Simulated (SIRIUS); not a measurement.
# AgRh (P-6m2) in SIRIUS: reference runs

How does AgRh come out in PBEsol? The cell is run as given and disturbed.

All numbers are computed with SIRIUS 7.12.0; they aren't measurements. Logs are shortened: lines on timing, memory, paths and dates and some standing lists are left out, and cuts for length are marked. The log counts tension as positive stress, the text compression.

### 1 The crystal as given

The structure is hexagonal, space group P-6m2 (No. 187). The conventional cell has a = 2.778 Å, b = 2.778 Å, c = 4.809 Å, α = 90.00°, β = 90.00°, γ = 120.00°. Ag (site symmetry -6m2) is surrounded by 6 Ag at 2.78 Å and 6 Rh at 2.89 Å. Around Rh (site symmetry -6m2) lie 6 Rh at 2.78 Å and 6 Ag at 2.89 Å.

The cell comes from a database or a generator and needn't be the stable form of this composition.

### 2 Single point, PBEsol

sirius.json

```json
{
  "control": {
    "processing_unit": "cpu",
    "verbosity": 2,
    "num_bands_to_print": 27,
    "print_forces": true,
    "print_stress": true
  },
  "parameters": {
    "electronic_structure_method": "pseudopotential",
    "xc_functionals": ["XC_GGA_X_PBE_SOL", "XC_GGA_C_PBE_SOL"],
    "gk_cutoff": 9.4,
    "pw_cutoff": 18.8,
    "ngridk": [11, 11, 6],
    "shiftk": [0, 0, 0],
    "smearing": "fermi_dirac",
    "smearing_width": 0.0018374661,
    "num_bands": 27,
    "num_mag_dims": 0,
    "num_dft_iter": 100,
    "energy_tol": 1e-08,
    "density_tol": 1e-06
  },
  "iterative_solver": {
    "type": "davidson",
    "min_tolerance": 1e-10
  },
  "mixer": {
    "type": "anderson",
    "beta": 0.7,
    "max_history": 8
  },
  "settings": {
    "tol_ne": 1e-10,
    "pseudo_grid_cutoff": 6.5
  },
  "unit_cell": {
    "lattice_vectors": [
      [5.248880984614, 0.0, 0.0],
      [-2.624440492307, 4.545664274157, 0.0],
      [0.0, 0.0, 9.086940822328]
    ],
    "atom_coordinate_units": "lattice",
    "atom_types": ["Ag", "Rh"],
    "atom_files": {
      "Rh": "Rh.json",
      "Ag": "Ag.json"
    },
    "atoms": {
      "Ag": [
        [0.0, 0.0, 0.5]
      ],
      "Rh": [
        [0.6666666667, 0.3333333333, 0.0]
      ]
    }
  }
}
```

Potentials or basis: PseudoDojo 0.4.1 PBEsol standard (scalar relativistic).

Launch:

```console
$ upf_to_json Rh.upf
$ upf_to_json Ag.upf
$ OMP_NUM_THREADS=1 sirius.scf --input=sirius.json --output=out.json --task=0
```

The log of the run:

```text
[info] SIRIUS version : 7.12.0
[info] number of MPI ranks           : 1
[info] MPI grid                      : 1 1
[info] maximum number of OMP threads : 1
[fft] FFT context for density and potential
[fft] =====================================
[fft]   comm size                             : 1
[fft]   plane wave cutoff                     : 18.8
[fft]   grid size                             : 36 36 60   total : 77760
[fft]   grid limits                           : -17 18   -17 18   -29 30
[fft]   number of G-vectors within the cutoff : 12196
[fft]   local number of G-vectors             : 12196
[fft]   number of G-shells                    : 1289
[fft] FFT context for coarse grid
[fft] =====================================
[fft]   comm size                             : 1
[fft]   plane wave cutoff                     : 18.8
[fft]   grid size                             : 36 36 60   total : 77760
[fft]   grid limits                           : -17 18   -17 18   -29 30
[fft]   number of G-vectors within the cutoff : 12196
[fft]   local number of G-vectors             : 12196
[fft]   number of G-shells                    : 1289
[unit cell] lattice vectors
[unit cell]   a1 :       5.2488809846      0.0000000000      0.0000000000
[unit cell]   a2 :      -2.6244404923      4.5456642742      0.0000000000
[unit cell]   a3 :       0.0000000000      0.0000000000      9.0869408223
[unit cell] reciprocal lattice vectors
[unit cell]   b1 :       1.1970523480      0.6911184954     -0.0000000000
[unit cell]   b2 :       0.0000000000      1.3822369907      0.0000000000
[unit cell]   b3 :       0.0000000000     -0.0000000000      0.6914522093
[unit cell] unit cell volume :       216.81123460 [a.u.^3]
[unit cell] 1/sqrt(omega)    :         0.06791397
[unit cell] MT volume        :         0.00000000 ( 0.00%)
[unit cell] IT volume        :       216.81123460 (100.00%)
[unit cell] number of atom types : 2
[unit cell] type id : 0 symbol : Ag mt_radius :  15.370000 num_atoms : 1
[unit cell] type id : 1 symbol : Rh mt_radius :  15.670000 num_atoms : 1
[unit cell] total number of atoms : 2
[unit cell] number of symmetry classes : 2
[unit cell] number of PAW atoms : 0
[unit cell] atom id  type id  class id             position                      vector_field
[unit cell] ------------------------------------------------------------------------------------------
[unit cell]      0        0        0      0.00000   0.00000   0.50000      0.00000   0.00000   0.00000
[unit cell]      1        1        1      0.66667   0.33333   0.00000      0.00000   0.00000   0.00000
[unit cell] atom id         position (Cartesian, a.u.)
[unit cell] ---------------------------------------------
[unit cell]      0       0.000000    0.000000    4.543470
[unit cell]      1       2.624440    1.515221    0.000000
[unit cell] class id : 0 atom id : 0
[unit cell] class id : 1 atom id : 1
[unit cell] minimum bond length:     5.248881
[unit cell] total number of pseudo wave-functions: 20
[sym] space group number   : 187
[sym] international symbol : P-6m2
[... 315 lines left out ...]
[find] Total energy                   :    -272.09056064 (Ha),    -544.18112129 (Ry)
[find] Free energy (E-TS)             :    -272.09149648 (Ha),    -544.18299297 (Ry)
[find] band gap (eV)                  :       0.00000000
[find] Efermi                         :       0.66256128
[find] iteration : 11, RMS (target) : 6.4352e-07 (1.0000e-06) , energy difference (target) : 7.9505e-09 (1.0000e-08)
[find] bands are converged : true
[find] iterative solver converged : false
[find] converged after 12 SCF iterations!
[find] Charges and magnetic moments
[find] --------------------------------------------------------------------------------
[find] total charge          : 36.000000
[find] Energy
[find] --------------------------------------------------------------------------------
[find] valence_eval_sum               :     -13.02296784
[find] <rho|V^{XC}>                   :     -34.94501623
[find] <rho|E^{XC}>                   :     -41.76588279
[find] <mag|B^{XC}>                   :       0.00000000
[find] <rho|V^{H}>                    :     111.77290689
[find] one-electron contribution      :     -89.85085850 (Ha),    -179.70171699 (Ry)
[find] hartree contribution           :      55.88645344
[find] xc contribution                :     -41.76588279
[find] ewald contribution             :    -196.36026962
[find] PAW contribution               :       0.00000000
[find] smearing (-TS)                 :      -0.00093584
[find] SCF correction                 :      -0.00000318
[find] Total energy                   :    -272.09056064 (Ha),    -544.18112129 (Ry)
[find] Free energy (E-TS)             :    -272.09149648 (Ha),    -544.18299297 (Ry)
[find] band gap (eV)                  :       0.00000000
[find] Efermi                         :       0.66256128
[ground_state] === stress tensor components [kbar] ===
[ground_state] === stress_kin ===
[ground_state] -82665.177395    0.000000    0.000000
[ground_state]     0.000000-82665.177393    0.000000
[ground_state]     0.000000    0.000000-83264.106140
[ground_state] === stress_har ===
[ground_state] -26922.377605    0.000000    0.000000
[ground_state]     0.000000-26922.377605   -0.000000
[ground_state]     0.000000   -0.000000-21992.459354
[ground_state] === stress_ewald ===
[ground_state] 86115.064006    0.000000    0.000000
[ground_state]     0.00000086115.064004   -0.000000
[ground_state]     0.000000   -0.00000094228.288676
[ground_state] === stress_vloc ===
[ground_state] 22990.510313   -0.000000    0.000000
[ground_state]    -0.00000022990.510313   -0.000000
[ground_state]     0.000000   -0.00000010557.051308
[ground_state] === stress_xc ===
[ground_state] -9069.784586   -0.000000   -0.000000
[ground_state]    -0.000000-9069.784586   -0.000000
[ground_state]    -0.000000   -0.000000-9067.519611
[ground_state] === stress_core ===
[ground_state] 23508.626905   -0.000000   -0.000000
[ground_state]    -0.00000023508.626904   -0.000000
[ground_state]    -0.000000   -0.00000023521.773920
[ground_state] === stress_nonloc ===
[ground_state] -13852.136049    0.000000    0.000000
[ground_state]     0.000000-13852.136048    0.000000
[ground_state]     0.000000    0.000000-13876.126307
[ground_state] === stress_us_nl ===
[ground_state] -13852.136049    0.000000    0.000000
[ground_state]     0.000000-13852.136048    0.000000
[ground_state]     0.000000    0.000000-13876.126307
[ground_state] === stress_total ===
[ground_state]   104.725589   -0.000000    0.000000
[ground_state]    -0.000000  104.725589    0.000000
[ground_state]     0.000000    0.000000  106.902493
[ground_state] ==== total Forces in Ha/bohr =====
[ground_state] atom:    0, force:       0.0000000     -0.0000000      0.0000000
[ground_state] atom:    1, force:       0.0000000      0.0000000      0.0000000
[ground_state] ==== ultrasoft contribution from Qij =====
[ground_state] atom:    0, force:       0.0000000      0.0000000      0.0000000
[ground_state] atom:    1, force:       0.0000000      0.0000000      0.0000000
[ground_state] ==== non-local contribution from Beta-projector =====
[ground_state] atom:    0, force:       0.0000000     -0.0000000      0.0000000
[ground_state] atom:    1, force:       0.0000000      0.0000000      0.0000000
[ground_state] ==== contribution from local potential =====
[ground_state] atom:    0, force:       0.0000000      0.0000000      0.0000000
[ground_state] atom:    1, force:       0.0000000      0.0000000      0.0000000
[ground_state] ==== contribution from core density =====
[ground_state] atom:    0, force:       0.0000000      0.0000000      0.0000000
[ground_state] atom:    1, force:       0.0000000     -0.0000000      0.0000000
[ground_state] ==== Ewald forces from ions =====
[ground_state] atom:    0, force:       0.0000000     -0.0000000      0.0000000
[ground_state] atom:    1, force:       0.0000000      0.0000000      0.0000000
[~DFT_ground_state] local op. applied: 44413
[~DFT_ground_state] evp. work count: 6867.71
[~DFT_ground_state] number of iterative solver steps: 1458
```

It took 1.7 min on 1 thread of Intel Xeon Platinum 8375C at 2.90GHz (Ice Lake), shared host; peak memory 0.51 GiB.

Results:

```yaml
Free_energy: -7403.9868 eV
Pressure: -10.5 GPa
Band_gap_on_the_k_mesh: none (metal or under the smearing width)
```

Stress tensor (GPa, compression positive):
```
-10.47   0.00   0.00
  0.00 -10.47   0.00
  0.00   0.00 -10.69
```

### 3 Single point, PBEsol (atoms moved at random, drawn with an rms of 0.05 Å)

sirius.json: that of step 2 with these lines changed.

```diff
@@ -50,6 +50,6 @@
       "Ag": [
-        [0.0, 0.0, 0.5]
+        [-0.027288, -0.004797, 0.503449]
       ],
       "Rh": [
-        [0.6666666667, 0.3333333333, 0.0]
+        [0.671329, 0.314522, -0.008859]
       ]
```

Potentials or basis: PseudoDojo 0.4.1 PBEsol standard (scalar relativistic).

Launch:

```console
$ upf_to_json Rh.upf
$ upf_to_json Ag.upf
$ OMP_NUM_THREADS=4 sirius.scf --input=sirius.json --output=out.json --task=0
```

It took 2.1 min on 4 threads of AMD EPYC 9R45 (Zen 5), shared host; peak memory 2.5 GiB.

Results (log left out):

```
Free energy            : -7403.9698 eV
Pressure               : -10.1 GPa
Largest force          : 0.390 eV/Å
Band gap on the k mesh : none (metal or under the smearing width)
```

Forces in eV/Å, atoms in the order of the input:
```
Ag   0.105 -0.045 -0.373
Rh  -0.105  0.045  0.373
```

Stress tensor (GPa, compression positive):
```
-10.10  -0.52  -0.32
 -0.52 -10.44   0.13
 -0.32   0.13  -9.89
```
